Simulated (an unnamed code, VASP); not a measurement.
AgI in VASP and in the unnamed code

File INCAR:

```
SYSTEM = AgI
PREC = Accurate
ENCUT = 520
EDIFF = 1E-7
ISMEAR = -1
SIGMA = 0.05
LREAL = .FALSE.
LASPH = .TRUE.
NELM = 100
ALGO = Normal
ISIF = 2
LWAVE = .FALSE.
LCHARG = .FALSE.
GGA = PE
NBANDS = 26
```

Contents of KPOINTS:

```
Automatic mesh
0
G
  6 6 4
  0 0 0
```

File POSCAR:

```
AgI
1.0
    4.4713877300      0.0000000000      0.0000000000
    0.0000000000      4.4713877300      0.0000000000
    0.0000000000      0.0000000000      6.6454011000
I Ag
2 2
Direct
    0.5000150000     -0.0010240000      0.2793920000
    0.0015920000      0.4893900000      0.7187510000
    0.4913140000      0.5040340000     -0.0059700000
   -0.0101930000      0.0008130000     -0.0020100000
```

File input.yaml:

```yaml
crystal:
  lattice:
    - [4.47138773, 0.0, 0.0]
    - [0.0, 4.47138773, 0.0]
    - [0.0, 0.0, 6.6454011]
  atoms:
    - { symbol: I, position: [0.500015, -0.001024, 0.279392] }
    - { symbol: I, position: [0.001592, 0.48939, 0.718751] }
    - { symbol: Ag, position: [0.491314, 0.504034, -0.00597] }
    - { symbol: Ag, position: [-0.010193, 0.000813, -0.00201] }
hamiltonian:
  xc: pbe
  pseudopotentials: { kind: paw }
kpoints:
  mp_grid: { grid: [6, 6, 4] }
scf:
  occupations: { method: fermi_dirac, width: 0.05 }
output:
  forces: true
  stress: true
  eigenvalues: true
```

Change from the starting cell: atoms moved at random, drawn with an rms of 0.05 Å.

Alike in both runs: task single point; functional PBE; k mesh 6 × 6 × 4; occupations fermi-dirac, width 0.05 eV; no spin polarisation.

|  | VASP | unnamed code |
| --- | --- | --- |
| version | VASP 6.6.1 | unnamed code |
| potentials or method | VASP PAW PBE potentials, release 64 (I, Ag) | unnamed-code PAW |
| plane-wave cutoff (eV) | 520 | 420 |
| valence electrons in the cell | 36 | 72 |

|  | VASP | unnamed code | unnamed code less VASP |
| --- | --- | --- | --- |
| gap on the k mesh at the Fermi level (eV) | 1.47 | 1.47 | +0.004 |
| least direct gap on the mesh (eV) | 1.47 | 1.47 | +0.004 |
| pressure (GPa) | 0.5 | 0.6 | +0.05 |
| largest component of the traceless stress (GPa) | 0.15 | 0.15 | +0.001 |
| rms of the force components (eV/Å) | 0.053 | 0.052 | -0.0003 |

Atom by atom the forces differ by 0.004 eV/Å (rms over components). The functional is the same, so the differences come from potentials, cutoffs and numerics. The two sets of potentials don't hold the same shells in valence.

Caveats: spin-orbit coupling is left out, which moves the levels of the heavy elements.

Run times:

|  | VASP | unnamed code |
| --- | --- | --- |
| wall time | not given | 18 s |
| run on | 1 core | 2 threads |
| processor | Intel Xeon Platinum 8488C (Sapphire Rapids) | Intel Xeon at 2.7 GHz |
| launch command | `mpirun -np 1 vasp_std > vasp.out` | `dft run input.yaml --threads 2 --pin off --max-ram 5120MiB --backend cpu --events-out ev --progress --plain --runs-dir out` |

Each time is that of a single run on a shared host, so it is rough. A time includes anything else that the run computed. The unnamed code was a development build. These times show the scale of the cost.
